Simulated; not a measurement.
Runs of the program on CaSi. The structure is orthorhombic, space group Cmcm (No. 63). Conventional cell: a = 4.590 Å, b = 10.795 Å, c = 3.910 Å, α = 90.00°, β = 90.00°, γ = 90.00°. Ca (site symmetry m2m) has 7 Si at 3.11 to 3.23 Å as nearest neighbours. Si (site symmetry m2m) is surrounded by 2 Si at 2.47 Å.

```csv
task,level,cutoff (eV),basis error allowed,pressure (GPa),largest force (eV/Å)
single point,PBEsol,188,0.001 eV/atom,-2.8,0.20
band structure,PBEsol,168,0.002 eV/atom,-2.8,0.20
band structure,r2SCAN,167,0.002 eV/atom,-1.4,0.27
band structure,LDA,168,0.002 eV/atom,(a),0.22
```

Alike in all rows: potentials or basis all-electron LAPW, scalar-relativistic; no spin polarisation; cell as given; k mesh 6 × 6 × 7; smearing fermi-dirac 0.05 eV.

Fill in the values left out.

(a) -4.5.

Not every run made on this cell is shown here.

Timing: 4 timed runs behind this (inputs of 4 atoms) took 10 to 28 s of wall time each, on 2 threads of Arm Neoverse V2 or Intel Xeon at 2.5 GHz (Skylake/Cascade Lake). The hosts were shared, and the program was a development build.
